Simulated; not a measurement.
## LuTe: energy less free atoms and pressure as volume per atom varies

Results calculated with an electronic-structure code, not measured. Periodic Kohn-Sham DFT of a crystal at fixed atoms; pressure and stress are positive in compression; the energy is the free energy less that of spherical unpolarised free atoms; site moments are those in the method's own spheres, positive along +z.

Cell of the first row (space group Fm-3m, No. 225):
```
cell vectors (Å)
   0.0000     2.9202     2.9202
   2.9202     0.0000     2.9202
   2.9202     2.9202     0.0000
atoms (fractions of the cell vectors)
Lu  0.00000  0.00000  0.00000
Te  0.50000  0.50000  0.50000
```

Settings of every row: method all-electron LAPW; functional PBE; relativity scalar; k mesh 10x10x10; filling fermi-dirac; smearing width 0.03 eV; basis error target 0.25 meV/atom; nucleus gaussian.

Atom start moment: 0 on all atoms.

Limits: no spin-orbit coupling on heavy atoms.

```
row  volume per atom (Å³)  energy less free atoms (eV/atom)  pressure (GPa)
  1                24.902                           -4.7927            8.48
  2                25.683                                 ?               ?
  3                26.477                           -4.8479           3.038
  4                27.271                           -4.8575           0.881
  5                28.066                           -4.8573           -0.93
```

Question: what energy less free atoms and pressure should row 2 give?

Worked fit of energy less free atoms. Take u = (V_r/V)^(2/3) − 1 with V_r = 26.874 Å³ an atom, which is twice the finite (Eulerian) strain; such expansions in the strain, on which the Birch-Murnaghan equation of state is built, carry the rest volume and the bulk modulus. The shown rows have u = 0.05212, 0.00997, -0.00973, -0.02852. Least squares give energy less free atoms = −4.85405 + 0.4894 × u + 13.191 × u² eV/atom; a straight line predicts inner rows, each left out in turn, worse (root mean square 0.013 against 0.00012 eV/atom). The rows lie off it by 0.0000, 0.0000, 0.0001, 0.0000. Its lowest point lies at u = -0.0186, or V = 27.64 Å³ an atom, and the curvature there gives the bulk modulus at fixed shape and fractions, B = (4/9)(1 + u)² E″(u)/V = 65.5 GPa. The withheld row has u = 0.03068, so the fit gives −4.85405 + 0.4894 × (0.03068) + 13.191 × (0.03068)² = -4.8266 eV/atom.

The calculation gave -4.8267 eV/atom. The fit lies 0.0001 eV/atom (0.15 % of the column's range) above it, one unit of the last digit.

Worked fit of pressure. Take u = (V_r/V)^(2/3) − 1 with V_r = 26.874 Å³ an atom, which is twice the finite (Eulerian) strain; such expansions in the strain, on which the Birch-Murnaghan equation of state is built, carry the rest volume and the bulk modulus. The shown rows have u = 0.05212, 0.00997, -0.00973, -0.02852. Least squares give pressure = 1.9155 + 109.069 × u + 324.03 × u² GPa; a straight line predicts inner rows, each left out in turn, worse (root mean square 0.32 against 0.0081 GPa). The rows lie off it by 0.000, 0.003, -0.004, 0.002. The pressure vanishes at u = -0.0186, or V = 27.64 Å³ an atom, and there the bulk modulus at fixed shape and fractions is B = −V dP/dV = (2/3)(1 + u) dP/du = 63.5 GPa. The withheld row has u = 0.03068, so the fit gives 1.9155 + 109.069 × (0.03068) + 324.03 × (0.03068)² = 5.567 GPa.

The calculation gave 5.572 GPa. The fit lies 0.005 GPa (0.053 % of the column's range) below it; its largest miss of a shown row is 0.004 GPa.

Cost: 5 timed runs behind this (inputs of 2 atoms) needed 26 to 40 s of wall time each (median 29 s), on one thread (processor not recorded). The program was a development build.
